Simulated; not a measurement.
A plane-wave DFT run (scalar-relativistic PAW potentials unless the input names others): input and command.

```yaml
crystal:
  lattice:
    - [2.0446067055, 2.0446067055, 0.0]
    - [-2.0446067055, 2.0446067055, 0.0]
    - [0.0, 0.0, 4.089213411]
  atoms:
    - { symbol: Pt, position: [0.0, 0.0, 0.0] }
    - { symbol: Pt, position: [0.5, 0.5, 0.5] }
basis:
  ecutwfc: 420
  ecutrho_ratio: 2
kpoints:
  mp_grid: { grid: [18, 18, 14] }
hamiltonian:
  xc: pbe
scf:
  occupations: { method: gaussian, width: 0.1 }
  max_iter: 80
output:
  forces: true
  eigenvalues: true
  stress: true
```

```bash
dft run input.yaml --threads 1 --pin off --max-ram 2560MiB --backend cpu --events-out ev --progress --plain --runs-dir out
```

Abridged log:
```
Warning: basis.ecutrho_ratio = 2 (ecutrho = 840 eV) is below the records' recommended 1680 eV
Basis set: ecut = 420 eV, 673 PW (Γ), exchange–correlation on 32×32×48 points (8 copies of the dense FFT grid, shifted against one another)
Bands: 22, of which v1, the nominal top of the filled ones, is band 18 counted from 1 (17 counted from 0)
Symmetry: 32 space group operations
k-points: 440 of 4536
SCF iter   1: F=—  HF=-25045.863474 eV  |F-HF|=—  |Δ(HF+E_count)|=         —  Δρ=4.20e-3  dr2=1.27e-3  ethr=1.77e-3  ⟨swp⟩=4.9  Hψ=36179  notcnv=0
SCF iter   2: F=—  HF=-25045.865319 eV  |F-HF|=—  |Δ(HF+E_count)|=   1.85e-3  Δρ=2.27e-3  dr2=3.88e-4  ethr=3.54e-6  ⟨swp⟩=2.8  Hψ=21135  notcnv=0
SCF iter   3: F=—  HF=-25045.865495 eV  |F-HF|=—  |Δ(HF+E_count)|=   1.75e-4  Δρ=1.64e-4  dr2=5.10e-6  ethr=1.08e-6  ⟨swp⟩=2.0  Hψ=13430  notcnv=0
SCF iter   4: F=—  HF=-25045.865501 eV  |F-HF|=—  |Δ(HF+E_count)|=   6.36e-6  Δρ=4.44e-5  dr2=6.09e-7  ethr=1.42e-8  ⟨swp⟩=2.3  Hψ=14533  notcnv=0
SCF iter   5: F=-25045.865501 eV  HF=-25045.865501 eV  |F-HF|=5.53e-10  |Δ(HF+E_count)|=   3.51e-9  Δρ=1.32e-5  dr2=5.21e-8  ethr=1.69e-9  ⟨swp⟩=1.0  Hψ=9680  notcnv=0
SCF iter   6: F=-25045.865501 eV  HF=-25045.865501 eV  |F-HF|=1.82e-10  |Δ(HF+E_count)|=   7.01e-9  Δρ=2.11e-6  dr2=8.01e-10  ethr=1.45e-10  ⟨swp⟩=2.2  Hψ=31807  notcnv=0
SCF 1 converged in 6 iterations: F = -25045.865501 eV  dr2 = 8.01e-10
SCF converged after 6 iterations
Free energy (F): -25045.865501 eV
Harris-Foulkes:  -25045.865501 eV  (|F-HF|=1.82e-10)
Internal energy: -25045.841343 eV  (E = F + TS)
E sigma→0 (E₀):  -25045.853422 eV
Entropy (-TS):   -0.024158 eV (-12.079 meV/atom)
Fermi energy:    19.744934 eV
--- Forces (eV/Å), atoms counted from 1 ---
  atom   1  Pt     0.00000000     0.00000000     0.00000000
  atom   2  Pt     0.00000000     0.00000000     0.00000000
--- Stress (GPa, compression-positive) ---
      -17.223526       0.000000       0.000000
        0.000000     -17.223526       0.000000
        0.000000       0.000000     -17.194009
  P = ⅓ Tr σ = -17.2137 GPa (-172.137 kbar)
settings of this run that can trade accuracy for cost: basis.ecutrho_ratio < 4. Do not mix this run's numbers with those of runs without the same settings; the input reference describes each key
```

One setting here is unusual or wrong in general: a density cutoff too low for products of the waves, which reach up to 4 times the waves' cutoff (basis.ecutrho_ratio: not typed → 2). For this cell it did little harm to the result: the run converged in 6 SCF iterations (reference: 6) with an energy at zero smearing 0.24 meV/atom below the reference's, pressure -17.21 GPa, largest force 0.000 eV/Å, no gap on the mesh. A reference run from the same start on usual settings converged with pressure -17.24 GPa, largest force 0.000 eV/Å, no gap on the mesh.

It took 18 s on 1 thread of Arm Neoverse V2 (shared host), peak memory 0.53 GiB.